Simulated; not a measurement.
Crystal: WN2.

```
W N
1.0
     2.91641    0.00000    0.00000
    -1.45821    2.52569    0.00000
     0.00000    0.00000    3.90111
W N
1 2
Direct
  0.66667 0.33333 0.50000
  0.00000 0.00000 0.18175
  0.00000 0.00000 0.81825
```

The cell comes from a database or a generator and needn't be the stable form of this composition.

```yaml
Program: an electronic-structure code
Task: single point
Functional: PBE
Potentials_or_basis: all-electron LAPW, scalar-relativistic
Cutoff: 600 eV (chosen from the basis error)
Basis_error_allowed: 0.001 eV/atom
k_mesh: 10 × 10 × 7
Occupations: fermi-dirac, width 0.05 eV
Spin: no spin polarisation
```

On this cell: pressure 3.4 GPa; largest force 0.054 eV/Å; band gap on the k mesh 1.57 eV, direct.

The same run follows on a disturbed copy (atoms moved at random, drawn with an rms of 0.05 Å):

```
CELL_PARAMETERS angstrom
2.91641 0.00000 0.00000
-1.45821 2.52569 0.00000
0.00000 0.00000 3.90111
ATOMIC_POSITIONS crystal
W 0.64538 0.33348 0.49863
N 0.99869 0.99483 0.18541
N 0.00708 0.01748 0.82369
```

Problem. What does the disturbed cell give?

Solution. The energy moves by +28.0 meV/atom; pressure 4.2 GPa; largest force 2.042 eV/Å; band gap on the k mesh 1.18 eV, indirect (least direct gap 1.36 eV).

Forces in eV/Å, atoms in the order of the input:
```
W    1.677  0.381  1.101
N   -0.912  0.348 -0.522
N   -0.764 -0.729 -0.579
```

Stress tensor (GPa, compression positive):
```
 3.77  1.73  0.40
 1.73  3.30 -2.78
 0.40 -2.78  5.51
```

Caveats: spin-orbit coupling is left out, which moves the levels of the heavy elements; an odd mesh through Γ misses points on the zone boundary, where band edges often lie.

Of two timed runs behind this (PBE single point; inputs of 3 atoms), the shorter took 27 s of wall time and the longer 3 min, on 2 threads of Intel Xeon Platinum 8375C (Ice Lake). Launch command: `dft run input.yaml --threads 2 --pin off --max-ram 6144MiB --backend cpu --events-out ev --progress --plain --runs-dir out`. The hosts were shared, so the times are rough. The program was a development build.
